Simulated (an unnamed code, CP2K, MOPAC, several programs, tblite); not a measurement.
Energy against volume for a 4-atom cell of ZnGaAsSe (R3m) from a materials database, at fixed shape and fractional coordinates, computed by several methods (PBE and r2SCAN, where shown, with plane waves in the unnamed code); the cell shown is that of r2SCAN. With free coordinates or axes held, a curve is too stiff, and on another method's shape its minimum isn't the method's own volume. It is trigonal, R3m (No. 160); a = 4.003 Å, c = 19.700 Å in the conventional setting, 22.78 Å³ an atom. Zn has 1 As at 2.43 Å and 3 Se at 2.48 Å; Ga has 3 As at 2.44 Å and 1 Se at 2.47 Å; As has 1 Zn at 2.43 Å and 3 Ga at 2.44 Å; Se has 1 Ga at 2.47 Å and 3 Zn at 2.48 Å. Spin-unpolarised throughout; all numbers are computed. Energies count from each curve's lowest point; fits are third-order Birch-Murnaghan.

```
Zn Ga As Se
1.0
     2.00157    1.15561    6.56670
    -2.00157    1.15561    6.56670
     0.00000   -2.31121    6.56670
Zn Ga As Se
1 1 1 1
Direct
  0.00223 0.00223 0.00223
  0.49831 0.49831 0.49831
  0.12556 0.12556 0.12556
  0.62391 0.62391 0.62391
```

light PBE (260 eV, its own mesh), on the shape of the cell shown:
```
V (Å³/atom)  E (meV/atom)
     20.961         76.76
     21.872         37.33
     22.783          9.71
     23.695          2.10
     24.606          0.00
     25.517         31.34
```
The points scatter about a smooth fit, as a low cutoff and a light mesh can make them, so no fit is quoted.

**Question.** PBE/SZV (CP2K), on the shape of the cell shown, gives
```
V (Å³/atom)  E (meV/atom)
     20.049        249.77
     21.416        115.29
     22.783         35.80
     24.150          0.00
     25.517          1.37
```
What equilibrium volume and bulk modulus follow?

**Answer.** V₀ = 24.78 Å³ an atom and B₀ = 70 GPa.

**Question.** GFN1-xTB (tblite), on the shape of the cell shown, as a cluster of 108 atoms at the zone centre, gives
```csv
V (Å³/atom),E (meV/atom)
20.049,197.25
21.416,88.94
22.783,26.03
24.150,0.00
25.517,0.75
```
This method gives a far smaller gap than DFT in a full basis, or none.
What equilibrium volume and bulk modulus follow?

**Answer.** V₀ = 24.76 Å³ an atom and B₀ = 52 GPa.

PM7 (MOPAC), on the shape of the cell shown, as a cluster of 108 atoms at the zone centre:

| V (Å³/atom) | E (meV/atom) |
| --- | --- |
| 20.049 | 754.00 |
| 21.416 | 443.61 |
| 22.783 | 227.40 |
| 24.150 | 85.52 |
| 25.517 | 0.00 |

The lowest point is an end point, so the minimum isn't bracketed.

r2SCAN, on the shape of its own relaxed cell:
```csv
V (Å³/atom),E (meV/atom)
21.416,19.56
22.100,4.61
22.783,0.00
23.467,4.16
24.150,15.74
```
V₀ = 22.78 Å³ an atom and B₀ = 68 GPa.

The runs are scalar-relativistic, without spin-orbit coupling.

Wall times, where recorded: PBE single point in the unnamed code (6 runs, 4 atoms), 1.4 to 2 s each on 2 threads; r2SCAN single point in the unnamed code (5 runs, 4 atoms), 13 to 16 s each on 2 threads. They ran on Arm Neoverse V1. The hosts were shared, so the times are rough. The unnamed code was a development build.
